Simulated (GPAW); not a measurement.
# MnPd (Pm-3m) in GPAW: notebook

The runs below take MnPd through magnons, with LDA.

Program: GPAW 26.7.0. These are calculated values, not measurements. Logs are shortened: lines on timing, memory, paths and dates and some standing lists are left out, and cuts for length are marked. The log counts tension as positive stress, the text compression.

## Step 1: Starting point

Symmetry: Pm-3m, No. 221, cubic system. Conventional cell: a = 3.068 Å, b = 3.068 Å, c = 3.068 Å, α = 90.00°, β = 90.00°, γ = 90.00°. Pd (site symmetry m-3m) has 8 Mn at 2.66 Å as nearest neighbours. Mn (site symmetry m-3m) is surrounded by 8 Pd at 2.66 Å.

The cell comes from a database or a generator and needn't be the stable form of this composition.

## Step 2: Magnons, LDA, collinear spin, ferromagnetic start

The input, run.py:

```python
import numpy as np
from ase import Atoms
from ase.dft.bandgap import bandgap
from ase.io import write
from gpaw import GPAW, PW
from gpaw.response import ResponseContext, ResponseGroundStateAdapter
from gpaw.response.chiks import ChiKSCalculator
from gpaw.response.heisenberg import calculate_fm_magnon_energies
from gpaw.response.localft import LocalFTCalculator
from gpaw.response.mft import IsotropicExchangeCalculator
from gpaw.response.site_kernels import SphericalSiteKernels

atoms = Atoms(['Pd', 'Mn'],
              cell=[[3.06809121, 0.0, 0.0],
                    [0.0, 3.06809121, 0.0],
                    [0.0, 0.0, 3.06809121]],
              scaled_positions=[[0.5, 0.5, 0.5],
                                [0.0, 0.0, 0.0]],
              pbc=True)
atoms.set_initial_magnetic_moments([0.0, 5.0])

calc = GPAW(mode=PW(450),
            xc='LDA',
            kpts={'size': (7, 7, 7), 'gamma': True},
            occupations={'name': 'fermi-dirac', 'width': 0.05},
            nbands=29,
            convergence={'density': 0.0001},
            maxiter=150,
            txt='gpaw.txt')
atoms.calc = calc
energy = atoms.get_potential_energy()
calc.write('gs.gpw')
write('result.traj', atoms)
print(f'Energy: {energy:.6f} eV')
print('Moments:', calc.get_magnetic_moments().round(3))
print('Fermi level:', round(calc.get_fermi_level(), 4), 'eV')
print(f'Gap: {bandgap(calc)[0]:.4f} eV, direct: {bandgap(calc, direct=True)[0]:.4f} eV')

dense = calc.fixed_density(kpts={'size': (6, 6, 6), 'gamma': True},
                           nbands=40, convergence={'bands': 34, 'eigenstates': 1e-12},
                           update_fermi_level=True, maxiter=300, txt='dense.txt')
dense.write('dense.gpw', mode='all')

sites = [1]
moments = calc.get_magnetic_moments()[sites]
q_qc = np.array([[0.0, 0.0, 0.0], [0.1666666667, 0.0, 0.0], [0.3333333333, 0.0, 0.0], [0.5, 0.0, 0.0], [0.1666666667, 0.1666666667, 0.0], [0.3333333333, 0.3333333333, 0.0], [0.5, 0.5, 0.0]])
gs = ResponseGroundStateAdapter.from_gpw_file('dense.gpw')
context = ResponseContext(txt='mft.txt')
chiks = ChiKSCalculator(gs, context, ecut=150, nbands=34, gammacentered=True)
exchange = IsotropicExchangeCalculator(chiks, LocalFTCalculator.from_rshe_parameters(gs, context))
kernels = SphericalSiteKernels(atoms.positions[sites], [[1.262] * len(sites)])
J_qab = np.array([exchange(q_c, kernels)[..., 0] for q_c in q_qc])
E_qn = calculate_fm_magnon_energies(J_qab, q_qc, moments)
np.savetxt('exchange.dat', np.c_[q_qc, 1000 * J_qab.real.reshape((len(q_qc), -1))], fmt='%.4f')
np.savetxt('magnons.dat', np.c_[q_qc, 1000 * E_qn.real], fmt='%.4f')
for q_c, E_n in zip(q_qc, E_qn):
    print(q_c.round(4), 'magnon energies (meV):', (1000 * E_n.real).round(2))
```

Potentials or basis: the program's PAW data sets (release 1.2.1) made for this functional, pw.

Launch:

```console
OMP_NUM_THREADS=1 python run.py
```

gpaw.txt:

```text
__  _  _
 | _ |_)|_||  |
 |__||  | ||/\| - 26.7.0

Input parameters:
  mode=PW(ecut=450.00000000000006),
  convergence={'density': 0.0001},
  kpts=MonkhorstPack(size=(7, 7, 7), gamma=True),
  maxiter=150,
  nbands=29,
  occupations=Occupations(name='fermi-dirac', width=0.05),
  xc=XC(name='LDA')

Diagonalizing LCAO Hamiltonian
Converting LCAO to pw mode
   .-------.
  /|       |
 * |       |
 | |  Pd   |
 | .-------.
 |/       /
 Mn------*

Atoms  # Å, Bohr magnetons
|   | symbol |        x |        y |        z |    initial magnetic moments |
|---|--------|----------|----------|----------|-----------------------------|
| 0 |     Pd | 1.534046 | 1.534046 | 1.534046 | ( 0.0000,  0.0000,  0.0000) |
| 1 |     Mn | 0.000000 | 0.000000 | 0.000000 | ( 0.0000,  0.0000,  5.0000) |

Unit cell  # Å
| periodic |        x |        y |        z |  lengths |    angles |
|----------|----------|----------|----------|----------|-----------|
|      yes | 3.068091 | 0.000000 | 0.000000 | 3.068091 | 90.000000 |
|      yes | 0.000000 | 3.068091 | 0.000000 | 3.068091 | 90.000000 |
|      yes | 0.000000 | 0.000000 | 3.068091 | 3.068091 | 90.000000 |

Number of symmetries: 48
Symmetry operations  # r_c * U_cc + t_c -> r_c
|    | kind |            matrix            |
|----|------|------------------------------|
|  0 |  E   |  1, 0, 0,  0, 1, 0,  0, 0, 1 |
|  1 |  σ   |  1, 0, 0,  0, 1, 0,  0, 0,-1 |
|  2 |  σ   |  1, 0, 0,  0, 0, 1,  0, 1, 0 |
|  3 |  C4  |  1, 0, 0,  0, 0, 1,  0,-1, 0 |
|  4 |  C4  |  1, 0, 0,  0, 0,-1,  0, 1, 0 |
|  5 |  σ   |  1, 0, 0,  0, 0,-1,  0,-1, 0 |
|  6 |  σ   |  1, 0, 0,  0,-1, 0,  0, 0, 1 |
|  7 |  C2  |  1, 0, 0,  0,-1, 0,  0, 0,-1 |
|  8 |  σ   |  0, 1, 0,  1, 0, 0,  0, 0, 1 |
|  9 |  C2  |  0, 1, 0,  1, 0, 0,  0, 0,-1 |
| 10 |  C3  |  0, 1, 0,  0, 0, 1,  1, 0, 0 |
| 11 |  S6  |  0, 1, 0,  0, 0, 1, -1, 0, 0 |
| 12 |  S6  |  0, 1, 0,  0, 0,-1,  1, 0, 0 |
| 13 |  C3  |  0, 1, 0,  0, 0,-1, -1, 0, 0 |
| 14 |  C4  |  0, 1, 0, -1, 0, 0,  0, 0, 1 |
| 15 |  S4  |  0, 1, 0, -1, 0, 0,  0, 0,-1 |
| 16 |  C3  |  0, 0, 1,  1, 0, 0,  0, 1, 0 |
| 17 |  S6  |  0, 0, 1,  1, 0, 0,  0,-1, 0 |
| 18 |  σ   |  0, 0, 1,  0, 1, 0,  1, 0, 0 |
| 19 |  C4  |  0, 0, 1,  0, 1, 0, -1, 0, 0 |
| 20 |  C2  |  0, 0, 1,  0,-1, 0,  1, 0, 0 |
| 21 |  S4  |  0, 0, 1,  0,-1, 0, -1, 0, 0 |
| 22 |  S6  |  0, 0, 1, -1, 0, 0,  0, 1, 0 |
| 23 |  C3  |  0, 0, 1, -1, 0, 0,  0,-1, 0 |
| 24 |  S6  |  0, 0,-1,  1, 0, 0,  0, 1, 0 |
| 25 |  C3  |  0, 0,-1,  1, 0, 0,  0,-1, 0 |
| 26 |  C4  |  0, 0,-1,  0, 1, 0,  1, 0, 0 |
| 27 |  σ   |  0, 0,-1,  0, 1, 0, -1, 0, 0 |
| 28 |  S4  |  0, 0,-1,  0,-1, 0,  1, 0, 0 |
| 29 |  C2  |  0, 0,-1,  0,-1, 0, -1, 0, 0 |
| 30 |  C3  |  0, 0,-1, -1, 0, 0,  0, 1, 0 |
| 31 |  S6  |  0, 0,-1, -1, 0, 0,  0,-1, 0 |
| 32 |  C4  |  0,-1, 0,  1, 0, 0,  0, 0, 1 |
| 33 |  S4  |  0,-1, 0,  1, 0, 0,  0, 0,-1 |
| 34 |  S6  |  0,-1, 0,  0, 0, 1,  1, 0, 0 |
| 35 |  C3  |  0,-1, 0,  0, 0, 1, -1, 0, 0 |
| 36 |  C3  |  0,-1, 0,  0, 0,-1,  1, 0, 0 |
| 37 |  S6  |  0,-1, 0,  0, 0,-1, -1, 0, 0 |
| 38 |  σ   |  0,-1, 0, -1, 0, 0,  0, 0, 1 |
| 39 |  C2  |  0,-1, 0, -1, 0, 0,  0, 0,-1 |
| 40 |  σ   | -1, 0, 0,  0, 1, 0,  0, 0, 1 |
| 41 |  C2  | -1, 0, 0,  0, 1, 0,  0, 0,-1 |
| 42 |  C2  | -1, 0, 0,  0, 0, 1,  0, 1, 0 |
| 43 |  S4  | -1, 0, 0,  0, 0, 1,  0,-1, 0 |
| 44 |  S4  | -1, 0, 0,  0, 0,-1,  0, 1, 0 |
| 45 |  C2  | -1, 0, 0,  0, 0,-1,  0,-1, 0 |
| 46 |  C2  | -1, 0, 0,  0,-1, 0,  0, 0, 1 |
| 47 |  i   | -1, 0, 0,  0,-1, 0,  0, 0,-1 |

BZ-sampling:
  Number of BZ points: 343
  Number of IBZ points: 20

  Monkhorst-Pack size: [7, 7, 7]
  Monkhorst-Pack shift: [0, 0, 0]

K-points  # in reciprocal-cell coordinates
|     |                                coordinates |     weight |
|-----|--------------------------------------------|------------|
|   0 | (  0.00000000,   0.00000000,   0.00000000) | 0.00291545 |
|   1 | (  0.14285714,   0.00000000,   0.00000000) | 0.01749271 |
|   2 | (  0.14285714,   0.14285714,   0.00000000) | 0.03498542 |
|   3 | (  0.14285714,   0.14285714,   0.14285714) | 0.02332362 |
|   4 | (  0.28571429,   0.00000000,   0.00000000) | 0.01749271 |
|   5 | (  0.28571429,   0.14285714,   0.00000000) | 0.06997085 |
|   6 | (  0.28571429,   0.14285714,   0.14285714) | 0.06997085 |
|   7 | (  0.28571429,   0.28571429,   0.00000000) | 0.03498542 |
|   8 | (  0.28571429,   0.28571429,   0.14285714) | 0.06997085 |
|   9 | (  0.28571429,   0.28571429,   0.28571429) | 0.02332362 |
| ... |                                            |            |
|  19 | (  0.42857143,   0.42857143,   0.42857143) | 0.02332362 |

Plane wave coefficients: 639
Cutoff: 450.00000000000006 eV

Spin-components: 2 (collinear spins)
Bands:           29
Projectors:      12
Spin-degeneracy: 1
Datatype:        complex128

Parallelization:
  kpt:    1
  domain: 1
  band:   1

Density:
  Valence electrons: 31.0
  Components: 2
  Grid points: [16 16 16]
  Charge: 0.0  # |e|

Potential:
  Grid points: [16 16 16]

species:
  Pd:
    name:    Palladium
    Z:       46.0
    valence: 16
    core:    30
    charge:  0.0  # [|e|]
    compensation charges:
      type: gauss
      rc: 0.38  # [Å]
      lmax: 2
    cutoffs:
      filter: 2.38  # [Å]
      core: 2.28  # [Å]
    projectors
    | kind |    occ | energy [eV] | rcut [Å] |
    |------|--------|-------------|----------|
    |   5s |  0.000 |      -3.604 |    1.228 |
    |   4p |  6.000 |     -51.371 |    1.360 |
    |   5p |  0.000 |      -0.356 |    1.360 |
    |   4d | 10.000 |      -4.308 |    1.228 |
    |    s |        |      23.607 |    1.228 |
    |    d |        |      22.904 |    1.228 |

    Using partial waves for Pd as LCAO basis

  Mn:
    name:    Manganese
    Z:       25.0
    valence: 15
    core:    10
    charge:  0.0  # [|e|]
    compensation charges:
      type: gauss
      rc: 0.38  # [Å]
      lmax: 2
    cutoffs:
      filter: 2.14  # [Å]
      core: 0.86  # [Å]
    projectors
    | kind |    occ | energy [eV] | rcut [Å] |
    |------|--------|-------------|----------|
    |   3s |  2.000 |     -85.387 |    1.275 |
    |   4s |  2.000 |      -5.282 |    1.275 |
    |   3p |  6.000 |     -54.493 |    1.281 |
    |   4p |  0.000 |      -1.471 |    1.281 |
    |   3d |  5.000 |      -7.009 |    1.138 |
    |    d |        |      20.203 |    1.138 |

    Using partial waves for Mn as LCAO basis

Reference energy: -168553.550072  # eV

eigensolver:
  PPCG
  Converge bands: occupied
  niter=2

density mixing:
  MSR1-Mixer
  Pratt-step length: 0.05
  Maximum mixing coefficient: 0.75
  Old densities: 10
  SVD Regularization: 0.005
  Good broyden scale: 1.0
  Trust region scale: 1.0
  Backstep threshold: 4.0
  History deletion threshold: 6.0
  Fourier metric: weight=20.0, sigma=0.015

occupation numbers:
  Fermi-Dirac:
    width: 0.0500  # eV

poisson solver:
  ecut: 3600.0000000000005  # eV

xc functional:
  name: None

convergence criteria:
- Maximum integral of absolute [dens]ity change: 0.0001 electrons / valence electron
- Maximum [total energy] change in last 3 cyles: 0.0005 eV / valence electron
- Maximum integral of absolute [eigenst]ate change: 4e-08 eV^2 / valence electron
maximum number of iterations: 150

SCF iterations
|iter     | |      energy | eigst |  dens |  magmom |
|---------|-|-------------|-------|-------|---------|
|iter:   1| |  -21.636237 | +0.15 |       |  +5.0046|
|iter:   2| |  -17.006404 | -1.77 | -0.53 |  +4.8999|
|iter:   3| |  -16.102140 | -2.15 | -0.88 |  +4.8777|
|iter:   4| |  -15.803711 | -1.94 | -1.12 |  +4.7727|
|iter:   5| |  -15.780879 | -3.52 | -1.48 |  +4.6545|
|iter:   6| |  -15.781689 | -3.45 | -1.63 |  +4.4898|
|iter:   7| |  -15.783989c| -4.16 | -1.83 |  +4.4437|
|iter:   8| |  -15.780660c| -4.50 | -2.08 |  +4.4183|
|iter:   9| |  -15.780778c| -6.17 | -2.37 |  +4.3941|
|iter:  10| |  -15.780970c| -5.62 | -2.46 |  +4.3416|
|iter:  11| |  -15.781067c| -6.34 | -2.74 |  +4.3198|
|iter:  12| |  -15.781175c| -5.92 | -2.95 |  +4.2867|
|iter:  13| |  -15.781170c| -7.89c| -4.10c|  +4.2885|

Converged in 13 steps
Energy contributions relative to reference atoms: (reference = -168553.550072)

Energy contributions:
  Kinetic:           2.015205
  Coulomb:          -5.074988
  Zero:             -0.023901
  External:          0.000000
  Xc:              -12.686556
  Entropy:          -0.021861
  Spinorbit:         0.000000
  ----------------------------
  Free energy:     -15.792101
  Extrapolated:    -15.781170

dipole moment: (-6.913774, -6.913774, -6.913774)  # |e|*Ang

Total magnetic moment: (0.000000, 0.000000, 4.288523)

Local magnetic moments
|        x |        y |        z |
|----------|----------|----------|
| 0.000000 | 0.000000 | 0.389423 |  # Pd   0
| 0.000000 | 0.000000 | 3.651907 |  # Mn   1

Fermi level: 9.046
Eigenvalues  # (at kpt = [0.000, 0.000, 0.000])
| band index |      eig [eV] | occ [0-1] |      eig [eV] | occ [0-1] |
|------------|---------------|-----------|---------------|-----------|
|          0 |       -71.262 |     1.000 |       -67.334 |     1.000 |
|        ... |               |           |               |           |
|          8 |         3.377 |     1.000 |         4.128 |     1.000 |
|          9 |         3.377 |     1.000 |         4.128 |     1.000 |
|         10 |         5.669 |     1.000 |         6.482 |     1.000 |
|         11 |         5.669 |     1.000 |         6.482 |     1.000 |
|         12 |         5.669 |     1.000 |         6.482 |     1.000 |
|         13 |         7.361 |     1.000 |         9.988 |     0.000 |
|         14 |         7.361 |     1.000 |         9.988 |     0.000 |
|         15 |         8.405 |     1.000 |        11.222 |     0.000 |
|         16 |         8.405 |     1.000 |        11.222 |     0.000 |
|         17 |         8.405 |     1.000 |        11.222 |     0.000 |
|         18 |        16.755 |     0.000 |        17.435 |     0.000 |
|         19 |        16.755 |     0.000 |        17.435 |     0.000 |
|         20 |        16.755 |     0.000 |        17.435 |     0.000 |
|         21 |        23.700 |     0.000 |        24.992 |     0.000 |
|         22 |        23.700 |     0.000 |        24.992 |     0.000 |
|        ... |               |           |               |           |
|         28 |        35.333 |     0.000 |        35.810 |     0.000 |

No gap
No difference between direct/indirect transitions
# Writing to gs.gpw (mode='')
```

It took 1.8 min on 1 thread of Arm Neoverse V2, shared host; peak memory 0.4 GiB.

What came out:

- Free energy: -15.7921 eV
- Band gap on the k mesh: none (metal or under the smearing width)
- Net moment: 4.29 μB per cell
- Site moments: Pd +0.39; Mn +3.65 μB

Caveat: the number of bands moves the energies at small q by some ten meV; the k mesh is coarse; the exchange constants hang on this mesh and on the site radius; magnon energies are noisy on this mesh.

(Continued in part 2 of 2.)
